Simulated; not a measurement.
Write the native input for the program that does the following.

* Task: phonons
* Functional: PBE
* Potentials or basis: built-in PAW
* Cutoff: 420 eV (not typed: the program's choice for these potentials)
* k mesh: 6 × 6 × 6
* Occupations: fixed
* Spin: no spin polarisation

Crystal: MgTe.

```xyz
2
Lattice="0.0000 2.9724 2.9724 2.9724 0.0000 2.9724 2.9724 2.9724 0.0000" Properties=species:S:1:pos:R:3 pbc="T T T"
Te    2.9724    2.9724    2.9724
Mg    0.0000    0.0000    0.0000
```

The cell comes from a database or a generator and needn't be the stable form of this composition.

These files were run (other wordings do the same):

input.yaml

```yaml
crystal:
  lattice:
    - [0.0, 2.97239522, 2.97239522]
    - [2.97239522, 0.0, 2.97239522]
    - [2.97239522, 2.97239522, 0.0]
  atoms:
    - { symbol: Te, position: [0.5, 0.5, 0.5] }
    - { symbol: Mg, position: [0.0, 0.0, 0.0] }
hamiltonian:
  xc: pbe
  pseudopotentials: { kind: paw }
kpoints:
  mp_grid: { grid: [6, 6, 6] }
scf:
  occupations: { method: fixed }
phonons:
  method: dfpt
  dielectric: true
  rigid_motions: translations
```

Potentials or basis: built-in PAW.

Run with:

```sh
$ dft run input.yaml --threads 2 --pin off --max-ram 5632MiB --backend cpu --events-out ev --progress --plain --runs-dir out
```

It gave:

```
Band gap on the k mesh                                  : 0.45 eV, indirect (least direct gap 2.20 eV)
Highest phonon frequency at Γ, LO-TO splitting left out : 147 cm⁻¹
```

Caveat: spin-orbit coupling is left out, which moves the levels of the heavy elements.

It took 18 s on 2 threads of Arm Neoverse V1, with other jobs on the host, peak memory 0.45 GiB.
